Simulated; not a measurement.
Density of states of CrN (Fm-3m, a = 4.146 Å, b = 4.146 Å, c = 4.146 Å, α = 90.00°, β = 90.00°, γ = 90.00°), in states per eV and primitive cell, averaged over bins of 0.5 eV. The calculation used DFT PBE, scalar-relativistic, plane waves, PAW.

Settings: cutoff 420 eV, Γ-centred mesh 18×18×18 on the computed 2-atom cell, Gaussian smearing of 0.10 eV; collinear spin from starting moments 2.34 0 μB.

The cell is relaxed at this level. The states (both spins) are summed by tetrahedra on a 27×27×27 mesh at the self-consistent density. Energies are bin centres; the table starts no lower than −8 eV and ends at 6 eV, or lower where the solved bands end.

It is a metal at this level.

```csv
E − E_F (eV),total,Cr 3d up,Cr 3d down,N 2p up,N 2p down,Cr 4s up,N 2s up
-7.80,0.33,0.08,0.03,0.14,0.06,0.01,0.00
-7.30,0.74,0.16,0.06,0.30,0.15,0.03,0.01
-6.80,1.22,0.16,0.13,0.44,0.37,0.04,0.01
-6.30,1.11,0.10,0.12,0.25,0.54,0.01,0.01
-5.80,1.26,0.40,0.06,0.55,0.19,0.00,0.01
-5.30,2.18,0.63,0.22,0.73,0.54,0.00,0.01
-4.80,2.21,0.36,0.49,0.41,0.91,0.00,0.00
-4.30,1.31,0.23,0.25,0.26,0.55,0.00,0.00
-3.80,0.85,0.13,0.15,0.17,0.39,0.00,0.00
-3.30,0.49,0.07,0.08,0.08,0.26,0.00,0.00
-2.80,0.31,0.12,0.03,0.07,0.09,0.00,0.00
-2.30,0.42,0.29,0.01,0.07,0.04,0.00,0.00
-1.80,0.59,0.46,0.03,0.08,0.01,0.00,0.00
-1.30,0.93,0.74,0.07,0.09,0.01,0.00,0.01
-0.80,1.87,1.56,0.12,0.13,0.02,0.01,0.01
-0.30,1.70,1.19,0.20,0.23,0.03,0.03,0.01
0.20,1.52,0.76,0.35,0.30,0.04,0.04,0.01
0.70,0.94,0.22,0.54,0.09,0.05,0.00,0.01
1.20,1.49,0.36,0.85,0.12,0.07,0.01,0.05
1.70,2.17,0.40,1.39,0.14,0.10,0.02,0.07
2.20,2.06,0.37,1.21,0.18,0.18,0.01,0.06
2.70,2.36,0.30,1.52,0.19,0.21,0.00,0.03
3.20,1.26,0.25,0.53,0.20,0.14,0.00,0.02
3.70,1.18,0.22,0.47,0.20,0.17,0.00,0.01
4.20,0.66,0.04,0.36,0.03,0.18,0.00,0.00
4.70,0.50,0.00,0.30,0.00,0.18,0.00,0.00
5.20,0.21,0.00,0.12,0.00,0.08,0.00,0.00
5.70,0.00,0.00,0.00,0.00,0.00,0.00,0.00
```

The columns after the total are the main Löwdin projections on the occupied valence shells of the potentials; 2 others are left out. The rest of the total lies in those, in shells that are empty in the free atom, which aren't projected, and between the atoms.

The cell holds one magnetic atom, so it can only be ferromagnetic; an antiferromagnetic order may lie lower.

Only this magnetic start was tried.

Run times: 3 timed runs behind this (inputs of 2 atoms) needed 4 to 28 s of wall time each, on one thread of Arm Neoverse V1 (where recorded). Launch command of the longest: `dft run input.yaml --threads 1 --pin off --max-ram 2560MiB --backend cpu --events-out ev --progress --plain --runs-dir out`. Some hosts were shared, so the times are rough. The program was a development build.
